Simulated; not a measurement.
Crystal: PbF2 (Fluorocronite).

```
CELL_PARAMETERS angstrom
0.00000 2.96366 2.96366
2.96366 0.00000 2.96366
2.96366 2.96366 0.00000
ATOMIC_POSITIONS crystal
Pb 0.00000 0.00000 0.00000
F 0.75000 0.75000 0.75000
F 0.25000 0.25000 0.25000
```

Base run:

| Item | Value |
| --- | --- |
| Program | unnamed code |
| Functional | r2SCAN |
| Potentials or basis | all-electron LAPW, scalar-relativistic |
| Cutoff | 241 eV (chosen from the basis error) |
| Basis error allowed | 0.002 eV/atom |
| k mesh | 8 × 8 × 8 |
| Occupations | fermi-dirac, width 0.05 eV |
| Spin | no spin polarisation |

Its results: band gap on the k mesh 4.93 eV, indirect (least direct gap 5.08 eV); pressure -0.3 GPa.

The run is repeated on the same cell with these changes: functional from r2SCAN to PBEsol. What comes out?

Band gap on the k mesh 4.30 eV, indirect (least direct gap 4.45 eV); pressure -1.1 GPa.

r2SCAN gives the wider gap, since meta-GGAs in the generalised Kohn-Sham scheme recover part of the derivative discontinuity.

Caveats: spin-orbit coupling is left out, which as a rule narrows the gap of such compounds by several tenths of an eV.

Wall time of the runs with 3 atoms in the input: PBEsol band structure, 8.1 s; r2SCAN band structure, 8.6 s. They ran on 2 threads of Intel Xeon Platinum 8488C (Sapphire Rapids). This isn't a like-for-like benchmark. The hosts were shared, so the times are rough. The program was a development build.
